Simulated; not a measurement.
# InCo3N: the effect of starting spin order

Crystal: InCo3N.

```xyz
5
Lattice="3.8271 0.0000 0.0000 0.0000 3.8271 0.0000 0.0000 0.0000 3.8271" Properties=species:S:1:pos:R:3 pbc="T T T"
In    0.0000    0.0000    0.0000
Co    0.0000    1.9136    1.9136
Co    1.9136    0.0000    1.9136
Co    1.9136    1.9136    0.0000
N     1.9136    1.9136    1.9136
```

The cell comes from a database or a generator and needn't be the stable form of this composition.

Alike in all runs:

| Property | Result |
| --- | --- |
| Program | unnamed code |
| Task | single point |
| Functional | PBEsol |
| Potentials or basis | built-in PAW |
| Cutoff | 420 eV (not typed: the program's choice for these potentials) |
| k mesh | 5 × 5 × 5 |
| Occupations | fermi-dirac, width 0.05 eV |

```tsv
starting spin order	energy over the lowest run (meV/atom)	final net moment (μB)	final largest site moment (μB)
non-magnetic	?	?	?
ferromagnetic	0.0	2.62	0.83
antiferromagnetic	0.0	2.62	0.83
ferrimagnetic	0.0	2.62	0.83
random collinear	0.0	-2.62	0.83
```

Q: What does the run with starting spin order non-magnetic give?

A: Energy over the lowest run 33.2 meV/atom; final net moment 0.00 μB; final largest site moment 0.00 μB.

Caveats: the starting moments weren't kept (some runs).

Runs at the PBE level aren't shown here.

Cost: 5 timed runs behind this (PBEsol single point; inputs of 5 atoms) took 2.2 to 15 s of wall time each (median 9 s), on 2 threads of Arm Neoverse V1. Launch command: `dft run input.yaml --threads 2 --pin off --max-ram 5632MiB --backend cpu --events-out ev --progress --plain --runs-dir out`. The hosts were shared, so the times are rough. The program was a development build.
